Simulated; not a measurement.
Relaxed (001) slab cut from NbRh (space group P4/mmm (No. 123)); the slab's formula is NbRh, its outer planes Nb (top) and Rh (bottom):

```xyz
6
Lattice="2.8630 0.0000 0.0000 0.0000 2.8630 0.0000 0.0000 0.0000 24.6840" Properties=species:S:1:pos:R:3 pbc="T T T"
Rh    1.4315    1.4315    7.6318
Nb    0.0000    0.0000    9.4120
Rh    1.4315    1.4315   11.3661
Nb    0.0000    0.0000   13.2945
Rh    1.4315    1.4315   15.2265
Nb    0.0000    0.0000   17.1211
```

These are results of an electronic-structure code, DFT PBE, scalar-relativistic, plane waves, PAW, not measurements. Settings: cutoff 420 eV, Γ-centred mesh 12×12×1 on the computed 6-atom cell, Gaussian smearing of 0.10 eV; no spin polarisation. The cell repeats along c with a dipole correction in the vacuum.

The potential is the smooth part; its values at the atoms depend on the PAW datasets.

Q: How does the plane-averaged electrostatic potential energy of an electron run along c, counted from the Fermi level?

A: (z (Å), V (eV)): (2.74, 4.42), (3.02, 4.42), (3.29, 4.42), (3.57, 4.41), (3.84, 4.41), (4.11, 4.41), (4.39, 4.40), (4.66, 4.39), (4.94, 4.37), (5.21, 4.33), (5.49, 4.24), (5.76, 4.06), (6.03, 3.72), (6.31, 3.00), (6.58, 1.50), (6.86, -2.52), (7.13, -10.06), (7.41, -16.73), (7.68, -18.78), (7.95, -15.43), (8.23, -9.15), (8.50, -5.73), (8.78, -9.57), (9.05, -16.22), (9.33, -20.46), (9.60, -19.42), (9.87, -13.69), (10.15, -6.84), (10.42, -3.52), (10.70, -6.74), (10.97, -13.62), (11.24, -18.41), (11.52, -18.10), (11.79, -12.88), (12.07, -6.23), (12.34, -3.98), (12.62, -8.21), (12.89, -15.11), (13.16, -20.03), (13.44, -19.87), (13.71, -14.74), (13.99, -7.87), (14.26, -3.93), (14.54, -6.54), (14.81, -13.27), (15.08, -18.33), (15.36, -18.43), (15.63, -13.55), (15.91, -6.89), (16.18, -4.35), (16.46, -8.51), (16.73, -15.31), (17.00, -20.03), (17.28, -19.63), (17.55, -14.26), (17.83, -6.99), (18.10, -1.56), (18.38, 1.18), (18.65, 2.67), (18.92, 3.53), (19.20, 4.01), (19.47, 4.27), (19.75, 4.42), (20.02, 4.50), (20.30, 4.54), (20.57, 4.56), (20.84, 4.57), (21.12, 4.58), (21.39, 4.58), (21.67, 4.59), (21.94, 4.59)

The vacuum level lies 4.59 eV (top face) and 4.42 eV (bottom face) above the Fermi level.

Wall-clock times: PBE cell relaxation (2 atoms), 47 s on one thread of Arm Neoverse V1; PBE relaxation (6 atoms), 2.6 min on one thread (processor not recorded). Launch command of the longer: `dft run input.yaml --threads 1 --pin off --max-ram 3072MiB --backend cpu --events-out ev --progress --plain --runs-dir out`. Each time covers all that its run computed. Some hosts were shared with other jobs. The program was a development build.
